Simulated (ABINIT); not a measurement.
# InP (F-43m) in ABINIT: further runs, part 2 of 2

ABINIT 10.8.3 (patched build). Earlier steps stand in the parts before.

## 3. Equation of state, RPBE+D3

The input, run.py:

```python
import json, os
import numpy as np
from ase.eos import EquationOfState
from ase.units import GPa
from ase.calculators.mixing import SumCalculator
from dftd3.ase import DFTD3
from ase.calculators.abinit import Abinit, AbinitProfile
from ase import Atoms

atoms = Atoms(['In', 'P'],
              cell=[[0.0, 2.9305, 2.9305], [2.9305, 0.0, 2.9305], [2.9305, 2.9305, 0.0]],
              scaled_positions=[[0.0, 0.0, 0.0], [0.75, 0.75, 0.75]],
              pbc=True)

profile = AbinitProfile(command='abinit', pp_paths=[os.path.abspath('pseudos')])
params = dict(
    pps='pawxml', xc='PBE',
    ecut=598.6505,
    pawecutdg=1197.301,
    pawxcdev=0,
    kptopt=1,
    ngkpt=[8, 8, 8],
    nshiftk=1,
    shiftk=[0.0, 0.0, 0.0],
    ixc=15,
    nband=13,
    occopt=3,
    tsmear=0.05,
    nstep=100,
    tolvrs=1e-09,
    prtwf=0,
    prtden=0,
)

cell0 = atoms.cell.copy()
volumes, energies = [], []
for i, x in enumerate([0.94, 0.96, 0.98, 1.0, 1.02, 1.04, 1.06]):
    atoms.set_cell(cell0 * x ** (1 / 3), scale_atoms=True)
    atoms.calc = SumCalculator([Abinit(profile=profile, directory=f'v{i}', **params), DFTD3(method='rpbe', damping='d3zero')])
    volumes.append(atoms.get_volume() / len(atoms))
    dft, disp = atoms.calc.mixer.calcs
    energies.append((dft.get_property('free_energy', atoms) + disp.get_property('energy', atoms)) / len(atoms))
    print(f'{x:5.2f} {volumes[-1]:10.5f} A^3/atom {energies[-1]:14.6f} eV/atom', flush=True)
    json.dump(dict(volumes=volumes, energies=energies), open('results.json', 'w'))
v0, e0, b0 = EquationOfState(volumes, energies, eos='birchmurnaghan').fit()
print(f'V0 {v0:.4f} A^3/atom  E0 {e0:.6f} eV/atom  B0 {b0 / GPa:.2f} GPa')
```

Potentials or basis: JTH PAW PBE v2.0.

The run is started by

```
$ python run.py
```

Output:

```text
0.94   23.65664 A^3/atom    -880.010585 eV/atom
 0.96   24.15997 A^3/atom    -880.032467 eV/atom
 0.98   24.66330 A^3/atom    -880.048806 eV/atom
 1.00   25.16664 A^3/atom    -880.060068 eV/atom
 1.02   25.66997 A^3/atom    -880.066796 eV/atom
 1.04   26.17330 A^3/atom    -880.069464 eV/atom
 1.06   26.67663 A^3/atom    -880.068458 eV/atom
V0 26.2789 A^3/atom  E0 -880.069546 eV/atom  B0 59.68 GPa
```

abinit.in:

```text
ecut 598.6505 eV
ixc 15
kptopt 1
natom 2
nband 13
ngkpt
8 8 8
nshiftk 1
nsppol 1
nstep 100
occopt 3
pawecutdg 1197.301 eV
pawxcdev 0
prtden 0
prtwf 0
shiftk
0.0 0.0 0.0
tolvrs 1e-09
tsmear 0.05 eV
#Definition of the unit cell
acell
1.00000000000000 1.00000000000000 1.00000000000000 Angstrom
rprim
0.00000000000000 2.98797537610830 2.98797537610830
2.98797537610830 0.00000000000000 2.98797537610830
2.98797537610830 2.98797537610830 0.00000000000000
chkprim 0 # Allow non-primitive cells
#Definition of the atom types
ntypat 2
znucl 15 49
#Enumerate different atomic species
typat
 2 1
pseudos "./pseudos/P.GGA_PBE-JTH.xml,
./pseudos/In.GGA_PBE-JTH.xml"
#Definition of the atoms
xcart
0.00000000000000 0.00000000000000 0.00000000000000
8.46968269738393 8.46968269738393 8.46968269738393
chkexit 1 # abinit.exit file in the running directory terminates after the current SCF
```

abinit.abo:

```text
.Version 10.8.3 of ABINIT
 Symmetries : space group F-4 3 m (#216); Bravais cF (face-center cubic)
================================================================================
 Values of the parameters that define the memory need of the present run
     intxc =       0    ionmov =       0      iscf =      17    lmnmax =      18
     lnmax =       6     mgfft =      36  mpssoang =       3    mqgrid =    3001
     natom =       2  nloc_mem =       2    nspden =       1   nspinor =       1
    nsppol =       1      nsym =      24    n1xccc =       1    ntypat =       2
    occopt =       3   xclevel =       2
       mpw =        1797          nfft =       46656          nkpt =          29
 PAW method is used; the additional fine FFT grid is defined by:
   mgfftf=        48    nfftf =    110592
================================================================================
================================================================================

--------------------------------------------------------------------------------
------------- Echo of variables that govern the present computation ------------
--------------------------------------------------------------------------------
 -outvars: echo values of preprocessed input variables --------
            acell      1.8897261259E+00  1.8897261259E+00  1.8897261259E+00 Bohr
              amu      3.09737620E+01  1.14820000E+02
          chkexit           1
          chkprim           0
             ecut      2.20000001E+01 Hartree
              ixc          15
         kptrlatt        8    0    0      0    8    0      0    0    8
          kptrlen      6.38823474E+01
            natom           2
            nband          13
            ngfft          36      36      36
          ngfftdg          48      48      48
             nkpt          29
            nstep         100
             nsym          24
           ntypat           2
           occopt           3
        pawecutdg      4.40000002E+01 Hartree
         pawxcdev           0
           prtden           0
            prtwf           0
            rprim      0.0000000000E+00  2.9879753761E+00  2.9879753761E+00
                       2.9879753761E+00  0.0000000000E+00  2.9879753761E+00
                       2.9879753761E+00  2.9879753761E+00  0.0000000000E+00
          spgroup         216
           tolvrs      1.00000000E-09
           tsmear      1.83746611E-03 Hartree
            typat      2  1
           useylm           1
           xangst      0.0000000000E+00  0.0000000000E+00  0.0000000000E+00
                       4.4819630642E+00  4.4819630642E+00  4.4819630642E+00
            xcart      0.0000000000E+00  0.0000000000E+00  0.0000000000E+00
                       8.4696826977E+00  8.4696826977E+00  8.4696826977E+00
             xred      0.0000000000E+00  0.0000000000E+00  0.0000000000E+00
                       7.5000000000E-01  7.5000000000E-01  7.5000000000E-01
            znucl       15.00000   49.00000

================================================================================

 chkinp: Checking input parameters for consistency.

[... 127 lines left out ...]
    1      0.00000000000000     0.00000000000000     0.00000000000000
    2      4.48196306416245     4.48196306416245     4.48196306416245

 cartesian forces (hartree/bohr) at end:
    1     -0.00000000000000    -0.00000000000000     0.00000000000000
    2      0.00000000000000     0.00000000000000    -0.00000000000000
 frms,max,avg= 1.2616889E-28 1.9074943E-28   0.000E+00  0.000E+00  0.000E+00 h/b

 cartesian forces (eV/Angstrom) at end:
    1     -0.00000000000000    -0.00000000000000     0.00000000000000
    2      0.00000000000000     0.00000000000000    -0.00000000000000
 frms,max,avg= 6.4878651E-27 9.8087300E-27   0.000E+00  0.000E+00  0.000E+00 e/A
 length scales=  1.889726125908  1.889726125908  1.889726125908 bohr
              =  1.000000000000  1.000000000000  1.000000000000 angstroms
 Fermi (or HOMO) energy (hartree) =   0.16494   Average Vxc (hartree)=  -0.32513
 Eigenvalues (hartree) for nkpt=  29  k points:
 kpt#   1, nband= 13, wtk=  0.00195, kpt=  0.0000  0.0000  0.0000 (reduced coord)
  -0.36431   -0.36431   -0.36431   -0.35983   -0.35983   -0.25404    0.15433    0.15433
   0.15433    0.17312    0.30587    0.30587    0.30587
      occupation numbers for kpt#   1
   2.00000    2.00000    2.00000    2.00000    2.00000    2.00000    1.99380    1.99380
   1.99380    0.02310    0.00000    0.00000    0.00000
 prteigrs : prtvol=0 or 1, do not print more k-points.

--- !EnergyTerms
iteration_state     : {dtset: 1, }
comment             : Components of total free energy in Hartree
kinetic             :  1.64419443959871E+01
hartree             :  2.43466022131158E+01
xc                  : -9.81298228000754E+00
Ewald energy        : -4.39972910120677E+01
psp_core            :  1.30440754901924E+00
local_psp           : -6.60055440454171E+01
PAW spherical_terms :  1.30597950126404E+01
internal            : -6.46630681667298E+01
'-kT*entropy'       : -1.07168130262609E-06
total_energy        : -6.46630692384111E+01
total_energy_eV     : -1.75957175289702E+03
...

--- !EnergyTermsDC
iteration_state     : {dtset: 1, }
comment             : '"Double-counting" decomposition of free energy'
band_energy         : -3.68388115368623E+00
Ewald energy        : -4.39972910120677E+01
psp_core            :  1.30440754901924E+00
xc_dc               : -2.70740386990730E+01
PAW spherical_terms :  8.78773495606300E+00
internal            : -6.46630683597446E+01
'-kT*entropy'       : -1.07168130262609E-06
total_energy_dc     : -6.46630694314259E+01
total_energy_dc_eV  : -1.75957175814922E+03
...

--- !EnergyTermsWithPAWCore
iteration_state     : {dtset: 1, }
comment             : 'Components of total free energy, including PAW core contributions'
Total energy        : -6.22426845409379E+03
Total energy DC     : -6.22426845428680E+03
Total energy (eV)   : -1.69370973003021E+05
Total energy DC (eV): -1.69370973008273E+05
...

 Cartesian components of stress tensor (hartree/bohr^3)
  sigma(1 1)= -3.82931362E-05  sigma(3 2)=  0.00000000E+00
  sigma(2 2)= -3.82931362E-05  sigma(3 1)=  0.00000000E+00
  sigma(3 3)= -3.82931362E-05  sigma(2 1)=  0.00000000E+00

-Cartesian components of stress tensor (GPa)         [Pressure=  1.1266E+00 GPa]
- sigma(1 1)= -1.12662296E+00  sigma(3 2)=  0.00000000E+00
- sigma(2 2)= -1.12662296E+00  sigma(3 1)=  0.00000000E+00
- sigma(3 3)= -1.12662296E+00  sigma(2 1)=  0.00000000E+00

== END DATASET(S) ==============================================================
================================================================================

 -outvars: echo values of variables after computation  --------
            acell      1.8897261259E+00  1.8897261259E+00  1.8897261259E+00 Bohr
           etotal     -6.4663069431E+01
            fcart     -9.5374714234E-29 -4.7687357117E-29  1.9074942847E-28
                       9.5374714234E-29  4.7687357117E-29 -1.9074942847E-28
            rprim      0.0000000000E+00  2.9879753761E+00  2.9879753761E+00
                       2.9879753761E+00  0.0000000000E+00  2.9879753761E+00
                       2.9879753761E+00  2.9879753761E+00  0.0000000000E+00
           strten     -3.8293136208E-05 -3.8293136208E-05 -3.8293136208E-05
                       0.0000000000E+00  0.0000000000E+00  0.0000000000E+00
           xangst      0.0000000000E+00  0.0000000000E+00  0.0000000000E+00
                       4.4819630642E+00  4.4819630642E+00  4.4819630642E+00
             xred      0.0000000000E+00  0.0000000000E+00  0.0000000000E+00
                       7.5000000000E-01  7.5000000000E-01  7.5000000000E-01
 Calculation completed.
```

Hardware: 1 thread of Arm Neoverse V2, shared host.

Results:

```yaml
Equilibrium_volume: 26.28 Å³/atom
Bulk_modulus: 60 GPa
Pressure_derivative_of_the_bulk_modulus: 4.4
```

Energy against volume, from the lowest point:
| volume (Å³/atom) | energy (meV/atom) |
| --- | --- |
| 23.657 | 58.88 |
| 24.160 | 37.00 |
| 24.663 | 20.66 |
| 25.167 | 9.40 |
| 25.670 | 2.67 |
| 26.173 | 0.00 |
| 26.677 | 1.01 |

Caveat: pressures at fixed basis lie under the slope of the energies; the log and the count of SCF iterations are those of the last ABINIT call alone; the PAW data sets were made with another functional, which shifts forces and pressure a little.

## 4. Equation of state, LDA

The input, run.abi:

```
# Datasets: one volume each
ndtset 7
getwfk -1
scalecart1 3*0.9795861087
scalecart2 3*0.9864848297
scalecart3 3*0.9932883884
scalecart4 3*1.0000000000
scalecart5 3*1.0066227096
scalecart6 3*1.0131594038
scalecart7 3*1.0196128224

# Pseudopotentials
pp_dirpath "./"
pseudos "In.upf, P.upf"

# Structure
acell 4.1443528445 4.1443528445 4.1443528445 Angstrom
rprim
     0.0000000000     0.7071067812     0.7071067812
     0.7071067812     0.0000000000     0.7071067812
     0.7071067812     0.7071067812     0.0000000000
ntypat 2
znucl 49 15
natom 2
typat 1 2
xred
     0.0000000000     0.0000000000     0.0000000000
     0.7500000000     0.7500000000     0.7500000000

# Plane-wave basis
ecut 35.0

# k points
kptopt 1
ngkpt 8 8 8
nshiftk 1
shiftk 0.0 0.0 0.0

# Exchange and correlation
ixc 7

# Bands and occupations
nband 13
occopt 3
tsmear 0.05 eV

# SCF cycle
nstep 100
tolvrs 1.0e-10

# Output
iomode 3
prtwf 1
prtden 0
prteig 0
prtebands 0
enunit 1
```

Potentials or basis: PseudoDojo NC SR LDA v0.4.1 standard.

The run is started by

```
$ abinit run.abi > log 2>&1
```

run.abo:

```text
.Version 10.8.3 of ABINIT
 DATASET    1 : space group F-4 3 m (#216); Bravais cF (face-center cubic)
================================================================================
 Values of the parameters that define the memory need for DATASET  1.
     intxc =       0    ionmov =       0      iscf =       7    lmnmax =       6
     lnmax =       6     mgfft =      45  mpssoang =       3    mqgrid =    3001
     natom =       2  nloc_mem =       1    nspden =       1   nspinor =       1
    nsppol =       1      nsym =      24    n1xccc =    2501    ntypat =       2
    occopt =       3   xclevel =       1
       mpw =        3180          nfft =       91125          nkpt =          29
================================================================================
================================================================================
[... 61 lines left out ...]
 DATASET    7 : space group F-4 3 m (#216); Bravais cF (face-center cubic)
================================================================================
 Values of the parameters that define the memory need for DATASET  7.
     intxc =       0    ionmov =       0      iscf =       7    lmnmax =       6
     lnmax =       6     mgfft =      45  mpssoang =       3    mqgrid =    3001
     natom =       2  nloc_mem =       1    nspden =       1   nspinor =       1
    nsppol =       1      nsym =      24    n1xccc =    2501    ntypat =       2
    occopt =       3   xclevel =       1
       mpw =        3591          nfft =       91125          nkpt =          29
================================================================================
================================================================================

--------------------------------------------------------------------------------
------------- Echo of variables that govern the present computation ------------
--------------------------------------------------------------------------------
 -outvars: echo values of preprocessed input variables --------
            acell      7.8316918452E+00  7.8316918452E+00  7.8316918452E+00 Bohr
              amu      1.14820000E+02  3.09737620E+01
             ecut      3.50000000E+01 Hartree
           enunit           1
           getwfk          -1
              ixc           7
           jdtset        1    2    3    4    5    6    7
         kptrlatt        8    0    0      0    8    0      0    0    8
          kptrlen1     6.13745323E+01
          kptrlen2     6.18067616E+01
[... 125 lines left out ...]
--------------------------------------------------------------------------------

================================================================================

--- !BeginCycle
iteration_state: {dtset: 1, }
solver: {iscf: 7, nstep: 100, nline: 4, wfoptalg: 0, }
tolerances: {tolvrs: 1.00E-10, }
...
[... 1010 lines left out ...]
-Cartesian components of stress tensor (GPa)         [Pressure= -4.6222E+00 GPa]
- sigma(1 1)=  4.62221144E+00  sigma(3 2)=  0.00000000E+00
- sigma(2 2)=  4.62221144E+00  sigma(3 1)=  0.00000000E+00
- sigma(3 3)=  4.62221144E+00  sigma(2 1)=  0.00000000E+00

== END DATASET(S) ==============================================================
================================================================================

 -outvars: echo values of variables after computation  --------
            acell      7.8316918452E+00  7.8316918452E+00  7.8316918452E+00 Bohr
           etotal1    -7.3218519467E+01
           etotal2    -7.3219081842E+01
           etotal3    -7.3219266019E+01
           etotal4    -7.3219112993E+01
           etotal5    -7.3218659545E+01
           etotal6    -7.3217938934E+01
           etotal7    -7.3216981725E+01
            fcart1    -0.0000000000E+00 -0.0000000000E+00 -0.0000000000E+00
                      -0.0000000000E+00 -0.0000000000E+00 -0.0000000000E+00
            fcart2     3.8506864950E-31  3.8506864950E-31 -1.1552059485E-30
                      -3.8506864950E-31 -3.8506864950E-31  1.1552059485E-30
            fcart3    -5.7364666529E-31 -1.9121555510E-31  1.3385088857E-30
                       5.7364666529E-31  1.9121555510E-31 -1.3385088857E-30
            fcart4    -0.0000000000E+00 -0.0000000000E+00 -0.0000000000E+00
                      -0.0000000000E+00 -0.0000000000E+00 -0.0000000000E+00
            fcart5     3.7736520098E-31  4.1228706328E-48 -3.7736520098E-31
                      -3.7736520098E-31 -4.1228706328E-48  3.7736520098E-31
[... 38 lines left out ...]
                       0.0000000000E+00  0.0000000000E+00  0.0000000000E+00
           xangst1     0.0000000000E+00  0.0000000000E+00  0.0000000000E+00
                       4.3060156374E+00  4.3060156374E+00  4.3060156374E+00
           xangst2     0.0000000000E+00  0.0000000000E+00  0.0000000000E+00
                       4.3363406902E+00  4.3363406902E+00  4.3363406902E+00
           xangst3     0.0000000000E+00  0.0000000000E+00  0.0000000000E+00
                       4.3662474334E+00  4.3662474334E+00  4.3662474334E+00
           xangst4     0.0000000000E+00  0.0000000000E+00  0.0000000000E+00
                       4.3957500000E+00  4.3957500000E+00  4.3957500000E+00
           xangst5     0.0000000000E+00  0.0000000000E+00  0.0000000000E+00
                       4.4248617758E+00  4.4248617758E+00  4.4248617758E+00
           xangst6     0.0000000000E+00  0.0000000000E+00  0.0000000000E+00
                       4.4535954493E+00  4.4535954493E+00  4.4535954493E+00
           xangst7     0.0000000000E+00  0.0000000000E+00  0.0000000000E+00
                       4.4819630641E+00  4.4819630641E+00  4.4819630641E+00
             xred      0.0000000000E+00  0.0000000000E+00  0.0000000000E+00
                       7.5000000000E-01  7.5000000000E-01  7.5000000000E-01
 Calculation completed.
```

What came out:

```
Equilibrium volume                      : 24.68 Å³/atom
Bulk modulus                            : 71 GPa
Pressure derivative of the bulk modulus : 4.7
```

Energy against volume, from the lowest point:
```
volume (Å³/atom)  energy (meV/atom)
          23.657              10.16
          24.160               2.51
          24.663               0.00
          25.167               2.08
          25.670               8.25
          26.173              18.06
          26.677              31.08
```

Caveat: pressures at fixed basis lie under the slope of the energies. LDA usually gives volumes a few per cent too small.

## 5. Summary

| level | potentials or basis | cutoff (eV) | fine-grid cutoff | dispersion computed by | V0 of scaled cells (Å³/atom) | B0 (GPa) |
| --- | --- | --- | --- | --- | --- | --- |
| BP86 | JTH PAW PBE v2.0 | 599 | 1197.3 eV | - | - | - |
| RPBE+D3 | JTH PAW PBE v2.0 | 599 | 1197.3 eV | simple-dftd3 1.7.0 | 26.28 | 60 |
| LDA | PseudoDojo NC SR LDA v0.4.1 standard | 952 | - | - | 24.68 | 71 |

Alike in all rows: task equation of state; no spin polarisation; cell as given; k mesh 8 × 8 × 8; smearing fermi-dirac 0.05 eV.

Caveats: pressures at fixed basis lie under the slope of the energies; the PAW data sets were made with another functional, which shifts forces and pressure a little (some runs); the minimum lies near or beyond the end of the volumes run (some runs).

Absolute energies hang on the potentials; compare differences alone.

## 6. Against experiment

Step 3. A measured bulk modulus of InP is 71 GPa (a printed reference work, data compilation); the calculated 60 GPa misses it by -15.9 %. The fit is for a static lattice scaled at fixed shape and fixed fractional positions.

Step 4. Measured bulk modulus of InP: 71 GPa (a printed reference work, data compilation). This calculation gives 71 GPa (+0.4 %). The fit is for a static lattice scaled at fixed shape and fixed fractional positions.
